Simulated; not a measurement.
**Work and stress of cleavage in Nb₂O₅**

All numbers below come from DFT PBEsol, scalar-relativistic, plane waves, PAW. Cutoff 420 eV, Γ-centred 7×7×2 k-points, Gaussian smearing of 0.05 eV. No spin polarisation. Energies are free energies at this smearing, counted from the undisturbed cell; pressure is positive in compression.

Reference structure (relaxed at this level; it needn't be the usual structure):

```
Nb O
1.0
     0.05191    0.00000   -3.95799
     0.00000    3.82041    0.00000
    12.86818    0.00000    0.02036
Nb O
4 10
Direct
  0.06238 0.00000 0.78008
  0.06238 0.50000 0.28008
  0.93762 0.00000 0.07332
  0.93762 0.50000 0.57332
  0.51325 0.00000 0.77784
  0.51325 0.50000 0.27784
  0.48675 0.00000 0.07556
  0.48675 0.50000 0.57556
  0.00000 0.00000 0.92670
  0.00000 0.50000 0.42670
  0.99624 0.00000 0.61155
  0.99624 0.50000 0.11155
  0.00376 0.00000 0.24185
  0.00376 0.50000 0.74185
```

The cut lies on the cell's a–b face, a (1 0 0) plane (indices in the standard cell, whose axes needn't be the Cartesian ones shown) of area 15.12 Å², between layers 1.89 Å apart. Vector c is lengthened by d along the normal with the atoms' Cartesian places fixed: one unrelaxed cut a cell. The traction is positive where the two halves pull on each other.

| d (Å) | energy (J/m²) | traction (GPa) |
| --- | --- | --- |
| -0.30 | 1.88 | -157.8 |
| 0.00 | 0.00 | 0.0 |
| 0.25 | 0.54 | 35.6 |
| 0.50 | 1.54 | 41.5 |
| 1.00 | 3.34 | 27.9 |
| 2.00 | 4.88 | 7.4 |
| 3.00 | 5.33 | 2.6 |
| 6.00 | 5.68 | 0.5 |

Task: What are the work of separation and the cleavage stress, and do they fit the universal binding curve?

Result: The energy levels off near W ≈ 5.68 J/m² (the traction is down to 0.5 GPa), the energy of the two unrelaxed faces, 2.84 J/m² each on average. The largest sampled traction is 41.5 GPa at d = 0.50 Å, and a parabola through it and its two neighbours peaks at σ_max ≈ 41.7 GPa, d ≈ 0.55 Å. The curve E = W[1 − (1 + d/ℓ)exp(−d/ℓ)] peaks in traction at d = ℓ with σ_max = W/(eℓ); with 1 J/m² per Å = 10 GPa this W and σ_max give ℓ = 0.50 Å. A parabola through that curve at the same three d peaks at 0.59 Å, against 0.55 Å here, a fair fit. The cut parts unlike faces (O and Nb/O); in an ionic crystal that makes them polar, and the energy then depends on the thickness of the slab. The opened faces are metallic here, and spin polarisation, left out, could lower W. Real crystals break at far lower stress, because cracks concentrate it, and on the plane of lowest W, which needn't be this one.

The cut is rigid; relaxing the faces lowers these energies and usually the stresses.

The gap closes along the scan, which can put kinks into the curve.

Cost: 8 runs of about 8.9 core-minutes in all, on Arm Neoverse V2 (shared hosts).